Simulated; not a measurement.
# Sb: the effect of functional

The system is Sb.

```
Sb
1.0
     3.28605    0.00000    0.00000
    -1.64303    2.84581    0.00000
     0.00000    0.00000    5.35849
Sb
2
Direct
  0.66667 0.33333 0.75000
  0.33333 0.66667 0.25000
```

This isn't the form of Sb at room conditions, which is rhombohedral.

The cell isn't the ideal one: volume scaled by 0.94.

Alike in all runs:

* Program: an electronic-structure code
* Task: single point
* Potentials or basis: all-electron LAPW, scalar-relativistic
* Cutoff: 166 eV (chosen from the basis error)
* Basis error allowed: 0.001 eV/atom
* k mesh: 9 × 9 × 5
* Occupations: fermi-dirac, width 0.05 eV
* Spin: no spin polarisation

| functional | pressure (GPa) |
| --- | --- |
| LDA | 1.4 |
| PBEsol | 2.7 |
| r2SCAN | ? |

**Question.** What does the run with functional r2SCAN give?

**Answer.** Pressure 5.3 GPa.

Runs at the PBE level aren't shown here.

Cost: 3 timed runs behind this (inputs of 2 atoms) took 4.4 to 5.8 s of wall time each, on one thread of Intel Xeon Platinum 8488C (Sapphire Rapids). The hosts were shared with other jobs. The program was a development build.
